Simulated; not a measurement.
Input and command of a calculation (plane waves; scalar-relativistic PAW potentials unless the input names others):

```yaml
crystal:
  lattice:
    - [4.9405359988, 0.0, 0.0]
    - [0.0, 4.9405359988, 0.0]
    - [0.0, 0.0, 3.3806372561]
  atoms:
    - { symbol: Cd, position: [0.0, 0.0, 0.0] }
    - { symbol: Cd, position: [0.5, 0.5, 0.5] }
    - { symbol: O, position: [0.3157853473, 0.3157853473, 0.0] }
    - { symbol: O, position: [0.1842146527, 0.8157853473, 0.5] }
    - { symbol: O, position: [0.6842146527, 0.6842146527, 0.0] }
    - { symbol: O, position: [0.8157853473, 0.1842146527, 0.5] }
basis:
  ecutwfc: 420
kpoints:
  mp_grid: { grid: [12, 12, 15] }
hamiltonian:
  xc: pbe
scf:
  occupations: { method: gaussian, width: 0.1 }
output:
  forces: true
  eigenvalues: true
  stress: true
relax:
  adjacent_minimum: "off"
  f_tol: 0.01
  max_steps: 60
  cell: { stress_tol: 0.1 }
```

```bash
dft run input.yaml --threads 1 --pin off --max-ram 2560MiB --backend cpu --events-out ev --progress --plain --runs-dir out
```

Abridged log:
```
Basis set: ecut = 420 eV, 1599 PW (Γ), exchange–correlation on 72×72×48 points (8 copies of the dense FFT grid, shifted against one another)
Bands: 39, of which v1, the nominal top of the filled ones, is band 32 counted from 1 (31 counted from 0)
Symmetry: 16 space group operations
k-points: 224 of 2160
SCF iter   1: F=—  HF=-18768.628948 eV  |F-HF|=—  |Δ(HF+E_count)|=         —  Δρ=1.07e-2  dr2=3.65e-2  ethr=1.77e-3  ⟨swp⟩=5.2  Hψ=31708  notcnv=0  defer=75
SCF iter   2: F=—  HF=-18768.622264 eV  |F-HF|=—  |Δ(HF+E_count)|=   6.68e-3  Δρ=3.63e-3  dr2=3.41e-3  ethr=5.70e-5  ⟨swp⟩=2.0  Hψ=16105  notcnv=0  defer=207
SCF iter   3: F=—  HF=-18768.621383 eV  |F-HF|=—  |Δ(HF+E_count)|=   8.82e-4  Δρ=5.78e-4  dr2=2.28e-4  ethr=5.33e-6  ⟨swp⟩=2.2  Hψ=13280  notcnv=0  defer=207
SCF iter   4: F=—  HF=-18768.621376 eV  |F-HF|=—  |Δ(HF+E_count)|=   6.81e-6  Δρ=2.05e-4  dr2=2.09e-5  ethr=3.56e-7  ⟨swp⟩=2.2  Hψ=13722  notcnv=0  defer=207
SCF iter   5: F=—  HF=-18768.621404 eV  |F-HF|=—  |Δ(HF+E_count)|=   2.78e-5  Δρ=3.65e-5  dr2=8.71e-7  ethr=3.26e-8  ⟨swp⟩=2.0  Hψ=14453  notcnv=0  defer=207
SCF iter   6: F=-18768.621404 eV  HF=-18768.621404 eV  |F-HF|=5.80e-9  |Δ(HF+E_count)|=   6.67e-8  Δρ=6.03e-6  dr2=1.64e-8  ethr=1.56e-10  ⟨swp⟩=8.8  Hψ=36362  notcnv=0
SCF 1 converged in 6 iterations: F = -18768.621404 eV  dr2 = 1.64e-8
relax step   1: F+E_penalty+E_count = -18768.62140394 eV  Δ(F+E_penalty+E_count) = +0.000e0 eV  max|allowed force component| = 2.018e-2 eV/Å  Δτ_max = 0.0000 Å  P = +0.171 GPa  Ω = 82.518 Å³  (6 SCF iters, dr2 threshold 1.00e-7 eV, accepted)
Crystal: 6 atoms, lattice volume = 82.674 Å³
Basis set: ecut = 420 eV, 1623 PW (Γ), exchange–correlation on 72×72×48 points (8 copies of the dense FFT grid, shifted against one another)
Initial density: handed on by an earlier stage of this run
Initial wavefunctions: those handed on with the density
SCF iter   1: F=—  HF=-18768.621153 eV  |F-HF|=—  |Δ(HF+E_count)|=         —  Δρ=2.89e-4  dr2=1.92e-5  ethr=4.21e-8  ⟨swp⟩=2.2  Hψ=36341  notcnv=0
SCF iter   2: F=—  HF=-18768.621177 eV  |F-HF|=—  |Δ(HF+E_count)|=   2.46e-5  Δρ=1.01e-4  dr2=2.44e-6  ethr=3.01e-8  ⟨swp⟩=2.0  Hψ=13858  notcnv=0
   ...
SCF iter   3: F=—  HF=-18768.620865 eV  |F-HF|=—  |Δ(HF+E_count)|=   4.97e-5  Δρ=5.26e-5  dr2=1.02e-6  ethr=2.15e-8  ⟨swp⟩=2.1  Hψ=14098  notcnv=0
SCF iter   4: F=—  HF=-18768.620865 eV  |F-HF|=—  |Δ(HF+E_count)|=   2.45e-8  Δρ=1.24e-5  dr2=8.93e-8  ethr=1.59e-9  ⟨swp⟩=2.0  Hψ=10976  notcnv=0
SCF iter   5: F=-18768.620865 eV  HF=-18768.620865 eV  |F-HF|=2.80e-9  |Δ(HF+E_count)|=   5.17e-9  Δρ=2.73e-6  dr2=4.06e-9  ethr=9.93e-11  ⟨swp⟩=4.2  Hψ=26477  notcnv=0
SCF 3 converged in 5 iterations: F = -18768.620865 eV  dr2 = 4.06e-9
relax step   3: F+E_penalty+E_count = -18768.62086501 eV  Δ(F+E_penalty+E_count) = +3.115e-4 eV  max|allowed force component| = 3.257e-3 eV/Å  Δτ_max = 0.0037 Å  P = +0.013 GPa  Ω = 82.877 Å³  energy of the carried Pulay correction = -1.391e-3 eV  (5 SCF iters, dr2 threshold 6.35e-8 eV, accepted)
Initial wavefunctions: pseudopotential atomic-orbital guess (no wavefunctions were taken with the density)
SCF iter   1: F=—  HF=-18768.622359 eV  |F-HF|=—  |Δ(HF+E_count)|=         —  Δρ=7.28e-5  dr2=3.73e-7  ethr=1.06e-7  ⟨swp⟩=3.0  Hψ=54159  notcnv=0
SCF iter   2: F=—  HF=-18768.622458 eV  |F-HF|=—  |Δ(HF+E_count)|=   9.88e-5  Δρ=1.45e-5  dr2=7.87e-8  ethr=5.83e-10  ⟨swp⟩=2.0  Hψ=14156  notcnv=0
SCF iter   3: F=—  HF=-18768.622458 eV  |F-HF|=—  |Δ(HF+E_count)|=   3.44e-8  Δρ=2.49e-6  dr2=2.27e-9  ethr=1.23e-10  ⟨swp⟩=2.0  Hψ=14131  notcnv=0
SCF iter   4: F=—  HF=-18768.622458 eV  |F-HF|=—  |Δ(HF+E_count)|=   1.28e-8  Δρ=9.04e-7  dr2=4.20e-10  ethr=1.00e-12  ⟨swp⟩=5.5  Hψ=32417  notcnv=0
SCF iter   5: F=-18768.622458 eV  HF=-18768.622458 eV  |F-HF|=7.28e-12  |Δ(HF+E_count)|=  3.64e-11  Δρ=2.40e-7  dr2=3.89e-11  ethr=1.00e-12  ⟨swp⟩=4.0  Hψ=27466  notcnv=0
SCF 4 converged in 5 iterations: F = -18768.622458 eV  dr2 = 3.89e-11
SCF converged after 5 iterations
Free energy (F): -18768.622458 eV
Harris-Foulkes:  -18768.622458 eV  (|F-HF|=7.28e-12)
Internal energy: -18768.599462 eV  (E = F + TS)
E sigma→0 (E₀):  -18768.610960 eV
Entropy (-TS):   -0.022995 eV (-3.833 meV/atom)
Fermi energy:    6.898492 eV
--- Forces (eV/Å), atoms counted from 1 ---
  atom   1  Cd     0.00000000     0.00000000     0.00000000
  atom   2  Cd     0.00000000     0.00000000     0.00000000
  atom   3  O      0.00324742     0.00324742     0.00000000
  atom   4  O     -0.00324742     0.00324742     0.00000000
  atom   5  O     -0.00324742    -0.00324742     0.00000000
  atom   6  O      0.00324742    -0.00324742     0.00000000
--- Stress (GPa, compression-positive) ---
        0.074436       0.000000       0.000000
        0.000000       0.074436       0.000000
        0.000000       0.000000      -0.017244
  P = ⅓ Tr σ = 0.0439 GPa (0.439 kbar)
--- Relaxed structure (3 steps of the walk, 3 accepted, 1 SCFs on fresh bases) ---
  F+E_penalty+E_count = -18768.62245774 eV   max|allowed force component| = 3.247e-3 eV/Å   (the final SCF, on the basis selected at the relaxed cell)
  cell:  # Å, volume = 82.8770 Å³
    - [4.95759775, 0.0, 0.0]
    - [0.0, 4.95759775, 0.0]
    - [0.0, 0.0, 3.37203083]
  atoms:
    - { symbol: Cd, position: [0.0, 0.0, 0.0] }
    - { symbol: Cd, position: [0.5, 0.5, 0.5] }
    - { symbol: O, position: [0.31642595, 0.31642595, 0.0] }
    - { symbol: O, position: [0.18357404, 0.81642595, 0.5] }
    - { symbol: O, position: [0.68357404, 0.68357404, 0.0] }
    - { symbol: O, position: [0.81642595, 0.18357404, 0.5] }
```

Apart from outputs and empty bands, the input differs from a reference run on usual settings in kpoints.mp_grid.grid: [8, 8, 10] → [12, 12, 15]. The reference, at the same start, ended its own course with a relaxed volume of 13.84 Å³/atom, pressure -0.01 GPa, largest force 0.000 eV/Å, no gap on the mesh. This run converged in 19 SCF iterations over all its steps (reference: 27) with an energy at zero smearing 0.38 meV/atom below the reference's, a relaxed volume of 13.81 Å³/atom, pressure 0.04 GPa, largest force 0.005 eV/Å, no gap on the mesh.

The run took 2.4 min on 1 thread of Arm Neoverse V1 (shared host), peak memory 0.72 GiB.